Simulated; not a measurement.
# ZrPbO₃: energy above lowest point against volume scale

Free energy against uniform scaling of the volume at fixed shape and fractions; periodic cell, basis, potentials, k mesh and filling as listed. The results are calculated, by an electronic-structure code.

The cell before it is scaled or strained (space group Pm-3m, No. 221):
```
ZrPbO3
1.0
      4.2089     0.0000     0.0000
      0.0000     4.2089     0.0000
      0.0000     0.0000     4.2089
Zr Pb O
1 1 3
Direct
  0.00000 0.00000 0.00000
  0.50000 0.50000 0.50000
  0.50000 0.00000 0.00000
  0.00000 0.00000 0.50000
  0.00000 0.50000 0.00000
```

Settings of every row: functional PBE; dispersion none; potentials PAW; wave cutoff 510 eV; density cutoff 2040 eV; k mesh 4x4x4; k shift 0x0x0; occupations fixed; smearing width 0 eV; spin none; SCF threshold exponent -8.

Limits: no spin-orbit coupling, which can matter with elements this heavy; the cell comes from a prototype or a list of computed structures and needn't be the stable phase; atoms stay on their symmetric sites, though polar or tilted forms of a perovskite may lie lower.

```csv
row,volume scale,V (Å³/atom),energy above lowest point (meV/atom)
1,0.9,13.421,60.7
2,0.925,13.794,28.3
3,0.95,14.166,8.6
4,0.975,14.539,0
5,1,14.912,1.1
6,1.025,15.285,10.7
7,1.05,15.658,27.7
8,1.075,16.03,?
9,1.1,16.403,80.1
```

Question: what energy above lowest point should row 8 give?

Worked fit of energy above lowest point. Take u = (V_r/V)^(2/3) − 1 with V_r = 14.726 Å³ an atom, which is twice the finite (Eulerian) strain; such expansions in the strain, on which the Birch-Murnaghan equation of state is built, carry the rest volume and the bulk modulus. The shown rows have u = 0.06382, 0.04455, 0.02618, 0.00856, -0.00833, -0.02453, -0.04009, -0.06938. Least squares give energy above lowest point = −0.56 − 69.3 × u + 15954 × u² + 2783 × u³ meV/atom; a parabola predicts inner rows, each left out in turn, worse (root mean square 0.21 against 0.035 meV/atom). All shown rows lie on it to the printed digit. Its lowest point lies at u = 0.0022, or V = 14.68 Å³ an atom, and the curvature there gives the bulk modulus at fixed shape and fractions, B = (4/9)(1 + u)² E″(u)/V = 156 GPa. The withheld row has u = -0.05499, so the fit gives −0.56 − 69.3 × (-0.05499) + 15954 × (-0.05499)² + 2783 × (-0.05499)³ = 51.0 meV/atom.

The calculation gave 51.1 meV/atom. The fit lies 0.1 meV/atom (0.12 % of the column's range) below it, one unit of the last digit.

Run times: 9 timed runs behind this (inputs of 5 atoms) took 2.4 to 3 s of wall time each (median 2.5 s), on one thread (processor not recorded). The program was a development build.
